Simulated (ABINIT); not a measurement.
The system is SiS2.

```
S Si
1.0
    -2.78200    4.77250    2.77600
     2.78200   -4.77250    2.77600
     2.78200    4.77250   -2.77600
S Si
4 2
Direct
  0.38180 0.70880 0.09060
  0.61820 0.29120 0.90940
  0.88180 0.79120 0.67300
  0.11820 0.20880 0.32700
  0.25000 0.25000 0.00000
  0.75000 0.75000 0.00000
```

Base run:

* Program: ABINIT 10.8.3 (patched build)
* Functional: LDA
* Potentials or basis: JTH PAW LDA v2.0
* Cutoff: 544 eV
* k mesh: 7 × 7 × 7
* Occupations: fermi-dirac, width 0.05 eV
* Spin: no spin polarisation

Its results: band gap on the k mesh 2.56 eV, indirect (least direct gap 2.94 eV); pressure -1.0 GPa; largest force 0.020 eV/Å.

**Question.** The run is repeated on the same cell with these changes: functional from LDA to PBEsol; potentials or basis from JTH PAW LDA v2.0 to JTH PAW PBE v2.0. What comes out?

**Answer.** Band gap on the k mesh 2.68 eV, indirect (least direct gap 3.06 eV); pressure 0.6 GPa; largest force 0.143 eV/Å.

Caveats: the PAW data sets were made with another functional, which shifts forces and pressure a little (some runs).

Wall-clock times with 6 atoms in the input: LDA band structure, 11 min; PBEsol band structure, 14 min. They ran on one thread of Arm Neoverse V2. Launch command: `abinit run.abi > log 2>&1`. This isn't a like-for-like benchmark. The hosts were shared with other jobs.
